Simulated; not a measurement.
Here is a calculation.

input.yaml

```yaml
crystal:
  lattice:
    - [2.328933252, -1.637125, 0.0]
    - [2.328933252, 1.637125, 0.0]
    - [-0.0144865691, 0.0, 4.2370870204]
  atoms:
    - { symbol: Ru, position: [0.5, 0.5, 0.5] }
    - { symbol: Nb, position: [0.0, 0.0, 0.0] }
hamiltonian:
  xc: pbesol
  pseudopotentials: { kind: paw }
kpoints:
  mp_grid: { grid: [8, 8, 6] }
scf:
  occupations: { method: fermi_dirac, width: 0.05 }
output:
  forces: true
  stress: true
elastic:
  mode: clamped_ion
  stencil: two_point
```

Potentials or basis: built-in PAW.

The run is started by

```bash
$ dft run input.yaml --threads 2 --pin off --max-ram 5632MiB --backend cpu --events-out ev --progress --plain --runs-dir out
```

Question: Predict the Voigt bulk modulus.

Answer: 202 GPa.

Question: Estimate the band gap on the k mesh.

Answer: None (metal or under the smearing width).

Question: Estimate the pressure.

Answer: -10.4 GPa.

Stress tensor (GPa, compression positive):
```
-10.82   0.00   0.23
  0.00 -10.15   0.00
  0.23   0.00 -10.18
```

Caveat: the cell is more than 3 GPa from zero pressure, which shifts response properties; elastic constants of metals need much finer meshes, so these are rough; the PAW data sets come from PBE, with cores solved anew for the run's functional, which leaves a small shift of forces and pressure.

Cost: the PBEsol elastic-constant run behind this (2 atoms in its input) took 21 s (wall time) on 2 threads of AMD EPYC 7R13 (Zen 3), with a peak memory of 0.47 GiB. The host was shared, so the time is rough. The program was a development build.
